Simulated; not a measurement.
## E(M) for MgPd (Pm-3m)

Geometry: a structure as deposited in COD; nothing is relaxed.

Common settings: PBE, 10×10×10 k mesh, Fermi–Dirac smearing of 0.05 eV. PAW means the program on its default frozen-core files; LAPW is all-electron LAPW. Site moments are integrated in spheres about the atoms, whose radii differ between the methods.

The reference run was typed so:

```yaml
crystal:
  lattice:
    - [3.16, 0.0, 0.0]
    - [0.0, 3.16, 0.0]
    - [0.0, 0.0, 3.16]
  atoms:
    - { symbol: Mg, position: [0.0, 0.0, 0.0] }
    - { symbol: Pd, position: [0.5, 0.5, 0.5], spin: 0.6 }
magnetization:
  spin_polarized: true
kpoints:
  mp_grid: { grid: [10, 10, 10] }
scf:
  occupations: { method: fermi_dirac, width: 0.05 }
  lower_state_search: "off"
hamiltonian:
  xc: pbe
  pseudopotentials: { kind: paw }
output:
  forces: true
  stress: true
  eigenvalues: true
  populations: true
  dos: { projected: true, de: 0.1, e_range: [-8, 5] }
  write_density: true
  write_potential: true
  elf: true
  volumetric_format: npy
```

Command: `dft run input.yaml --threads 1 --pin off --max-ram 3072MiB --backend cpu --events-out ev --progress --plain --runs-dir out`

The input for «total moment held at 0.35 μB» by PAW differs from it in these lines, output keys apart:

```diff
-    - { symbol: Pd, position: [0.5, 0.5, 0.5], spin: 0.6 }
+    - { symbol: Pd, position: [0.5, 0.5, 0.5], spin: 0.35 }
+  initial_magnetization: 0.35
+  spin_locking: { lock_magnetization: hard }
```

The input for «total moment held at 1.4 μB» by LAPW differs from it in these lines, output keys apart:

```diff
-    - { symbol: Pd, position: [0.5, 0.5, 0.5], spin: 0.6 }
+    - { symbol: Pd, position: [0.5, 0.5, 0.5], spin: 1.4 }
+  initial_magnetization: 1.4
+  spin_locking: { lock_magnetization: hard }
-  pseudopotentials: { kind: paw }
+  pseudopotentials: { kind: all_electron, lapw: { basis_error: 0.001 } }
```

Each run fixes M = N↑ − N↓ with two Fermi levels; the holding field B = (E_F↑ − E_F↓)/2μB is the slope of the free energy against M over μB. Energies count from each method's free run. The held moment starts spread evenly over Pd2.

The free PAW run: The moments died out: the run ends unmagnetised.

| M (μB/cell) | ΔF PAW (meV/cell) | ΔF LAPW (meV/cell) | B, PAW (T) | largest site moment, PAW (μB) | pressure, PAW (GPa) |
| --- | --- | --- | --- | --- | --- |
| 0.00 | 0.0 | 0.0 | – | 0.00 | 2.6 |
| 0.10 | +3.6 | – | +1303 | 0.04 | 2.6 |
| 0.20 | +18.5 | – | +4152 | 0.09 | 2.6 |
| 0.35 | +65.1 | – | +6867 | 0.18 | 2.8 |
| 0.50 | +148.1 | +147.9 | +11388 | 0.23 | 3.3 |
| 0.75 | +369.7 | +369.3 | +18001 | 0.34 | 4.4 |
| 1.00 | +675.0 | +674.2 | +24812 | 0.47 | 5.7 |
| 1.40 | +1338.9 | +1337.1 | +32533 | 0.68 | 8.7 |

Fit ΔF = E₀ + a₂M² + a₄M⁴ to the PAW points up to M = 1.00 μB, leaving out M = 0.50. What does the fit give, and how well does it predict the point left out?

E₀ = -5.0 meV, a₂ = +631.80 meV/μB², a₄ = +49.269 meV/μB⁴, with a worst miss of 8.1 meV. At M = 0.50 it gives +156.1 meV against the computed +148.1. Since a₂ > 0 the fit has its minimum at M = 0.

Check μB·B = dF/dM between M = 0.35 and 0.50 μB with the PAW numbers.

ΔF/ΔM = +83.0 meV / 0.15 = +553.6 meV per μB, which is +9564 T with μB = 0.05788 meV/T. The mean of the two holding fields is +9128 T. The slope equals the mean of B over the step, so the two agree where B(M) is nearly straight between its ends, and here they lie within a tenth of each other.

Separate runs put a uniform field on the spins (g = 2):

```csv
field (T),M PAW (μB/cell),M LAPW (μB/cell)
200,0.017,0.017
1000,0.079,0.079
3000,0.164,0.164
```

The runs typed with the search for lower states off end where their start leads. These are results for the start and cell typed. The real compound can order otherwise, in a larger cell, or not at all, since semilocal functionals at zero temperature often overstate magnetism.

Cost: 22 timed runs behind this (inputs of 2 atoms) took 2.5 to 27 s of wall time each (median 7 s), on one thread of Arm Neoverse V1. The hosts were shared, and the program was a development build.
